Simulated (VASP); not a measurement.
ScPt: single point with PBEsol

ScPt:

```
Sc Pt
1.0
     3.26303    0.00000    0.00000
     0.00000    3.26303    0.00000
     0.00000    0.00000    3.26303
Sc Pt
1 1
Cartesian
  1.6315 1.6315 1.6315
  0.0000 0.0000 0.0000
```

The cell comes from a database or a generator and needn't be the stable form of this composition.

* Program: VASP 6.6.1
* Task: single point
* Functional: PBEsol
* Potentials or basis: VASP PAW PBE potentials, release 64 (Sc_sv, Pt)
* Cutoff: 700 eV
* k mesh: 12 × 12 × 12
* Occupations: gaussian, width 0.1 eV
* Spin: no spin polarisation
* Further INCAR settings: ALGO = Normal; EDIFF = 1e-06; NBANDS = 18

```json
{"Pressure": "0.0 GPa", "Band gap on the k mesh": "none (metal or under the smearing width)"}
```

Levels at points of the mesh, in eV from the Fermi level:
```
           k point  band 6  band 7  band 8  band 9  band 10  band 11  band 12  band 13  band 14  band 15
(0.00, 0.00, 0.00)   -5.24   -5.24   -2.82   -2.82    -2.82     1.51     1.51     3.54     3.54     3.54
(0.50, 0.00, 0.00)   -4.38   -3.35   -3.21   -3.21    -2.41    -0.86    -0.10     1.23     1.23     2.77
(0.50, 0.50, 0.00)   -5.33   -3.88   -3.88   -1.56    -0.77     0.30     0.30     2.02     3.60     3.60
(0.50, 0.50, 0.50)   -4.32   -4.32   -1.50   -1.50    -1.40    -1.40    -1.40     3.12     3.77     3.77
```

Run time: 2.6 min on 1 thread of Intel(R) Xeon(R) Platinum 8259CL CPU @ 2.50GHz (Skylake/Cascade Lake), on a shared host, peak memory 0.22 GiB.

Caveat: the PAW data sets were made with another functional, which shifts forces and pressure a little. Spin-orbit coupling is left out, which matters for the levels of Pt.
